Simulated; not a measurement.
## Property card for W₂N₃

All numbers below come from DFT PBE, scalar-relativistic, plane waves, PAW.

Settings: cutoff 420 eV, Γ-centred mesh 8×8×8 on the computed 10-atom cell, Gaussian smearing of 0.10 eV; no spin polarisation.

The structure is relaxed at this level of theory with its symmetry kept. Whether it is the stable form of this composition wasn't checked.

Space group Cm (No. 8). a = 5.021 Å, b = 8.642 Å, c = 5.366 Å, α = 90.00°, β = 108.35°, γ = 90.00°
```json
{"atom": "W", "site": "4b", "symmetry": "1", "x": "0.3376", "y": "0.3316", "z": "0.0086"}
{"atom": "W", "site": "2a", "symmetry": "m", "x": "0.3229", "y": "0.0000", "z": "0.9841"}
{"atom": "W", "site": "2a", "symmetry": "m", "x": "0.5085", "y": "0.0000", "z": "0.5229"}
{"atom": "N", "site": "2a", "symmetry": "m", "x": "0.9071", "y": "0.0000", "z": "0.7502"}
{"atom": "N", "site": "4b", "symmetry": "1", "x": "0.4213", "y": "0.1671", "z": "0.7477"}
{"atom": "N", "site": "4b", "symmetry": "1", "x": "0.5773", "y": "0.1579", "z": "0.2500"}
{"atom": "N", "site": "2a", "symmetry": "m", "x": "0.0965", "y": "0.0000", "z": "0.2522"}
```

```
Space group                                                       : Cm (No. 8)
Volume per atom                                                   : 11.05 Å³
Formation energy from the elements' standard states (uncorrected) : -0.440 eV/atom
Kohn–Sham band gap                                                : none (metal)
Density of states at the Fermi level                              : 0.28 states/eV per cell (so small that it hangs on the mesh: a semimetal, or crossings between mesh points)
Löwdin character within 0.5 eV of the Fermi level                 : W 5d 71 %, N 2p 24 %
Bader charges (e)                                                 : W (2 in the cell) 1.84, W (1 in the cell) 1.80, W (1 in the cell) 2.45, N (1 in the cell) -1.33, N (2 in the cell) -1.32, N (2 in the cell) -1.32, N (1 in the cell) -1.32
```

Spin-orbit coupling is left out, which matters for the bands of heavy elements.

Cost: 1 run of about 11 core-minutes, on Intel Xeon Platinum 8259CL (Skylake/Cascade Lake) (shared hosts).